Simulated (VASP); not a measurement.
# FeO: 2 changes to a working input (surface energy)

FeO, slab, 8 atoms in the cell. RPBE; PAW potentials Fe, O (PBE set).

This input works:

INCAR.step1:
```
SYSTEM = FeO
PREC = Accurate
ENCUT = 525
EDIFF = 1E-6
ISMEAR = 1
SIGMA = 0.1
LREAL = .FALSE.
LASPH = .TRUE.
ALGO = Normal
NELM = 120
LWAVE = .FALSE.
LCHARG = .FALSE.
GGA = RP
KPAR = 4
ISPIN = 2
MAGMOM = 3 0
LMAXMIX = 4
LORBIT = 11
```

INCAR.step2, as INCAR.step1 but for:
```
- EDIFF = 1E-6
- MAGMOM = 3 0
+ EDIFF = 1E-7
+ MAGMOM = 3 3 3 3 0 0 0 0
+ LVHAR = .TRUE.
+ LVACPOTAV = .TRUE.
+ LDIPOL = .TRUE.
+ IDIPOL = 3
+ DIPOL = 0.5 0.5 0.5
+ AMIN = 0.01
```

KPOINTS.step1:
```
Automatic mesh
0
Gamma
  9 9 25
  0 0 0
```

KPOINTS.step2:
```
Automatic mesh
0
Gamma
  9 9 1
  0 0 0
```

POSCAR.step1:
```
FeO
1.0
    3.0769196636      0.0000000000      0.0000000000
    0.0000000000      3.0769196636      0.0000000000
    1.5384598319      1.5384598319      2.1757107594
Fe O
1 1
Direct
    0.0000000000      0.0000000000      0.0000000000
    0.5000000000      0.5000000000      0.0000000000
```

POSCAR.step2:
```
FeO
1.0
    3.0769196636      0.0000000000      0.0000000000
    0.0000000000      3.0769196636      0.0000000000
    0.0000000000      0.0000000000     18.5271322787
Fe O
4 4
Direct
    0.2500000000      0.2500000000      0.3238493637
    0.7500000000      0.7500000000      0.4412831212
    0.2500000000      0.2500000000      0.5587168788
    0.7500000001      0.7500000001      0.6761506363
    0.7500000000      0.7500000000      0.3238493637
    0.2500000000      0.2500000000      0.4412831212
    0.7500000000      0.7500000000      0.5587168788
    0.2500000001      0.2500000001      0.6761506363
```

Commands (each step's output is kept before the next begins):
```
cat potpaw_PBE.64/Fe/POTCAR potpaw_PBE.64/O/POTCAR > POTCAR
cp INCAR.step1 INCAR
cp KPOINTS.step1 KPOINTS
cp POSCAR.step1 POSCAR
mpirun -np 4 vasp_std > vasp.out
rm WAVECAR CHG
cp INCAR.step2 INCAR
cp KPOINTS.step2 KPOINTS
cp POSCAR.step2 POSCAR
mpirun -np 4 vasp_std > vasp.out
```

Change A:

```
(step 2)
- IDIPOL = 3
```

Change B:

```
(step 1)
- PREC = Accurate
- EDIFF = 1e-06
+ PREC = Low
+ EDIFF = 0.01
+ LVTOT = True
(step 2)
- PREC = Accurate
- EDIFF = 1e-07
- LVHAR = True
+ PREC = Low
+ EDIFF = 0.01
+ LVTOT = True
```

How does each of the changed runs end?

## Answer

- A: The run ends normally, and stays near the working input's results: surface energy, atoms not relaxed within 0.02 J/m²; face levels within 0.04 eV.
- B: The program warns: no field-free region found. Exchange-correlation potential left in LOCPOT and a loose threshold.

Run times: 4 timed runs behind this (1 unconverged or failed) lasted 96 s to 2.3 h of wall time each, on 4 MPI ranks of Intel Xeon Platinum 8259CL (Skylake/Cascade Lake). Of these: RPBE relaxation, 2.3 h. The hosts were shared, so the times are rough.
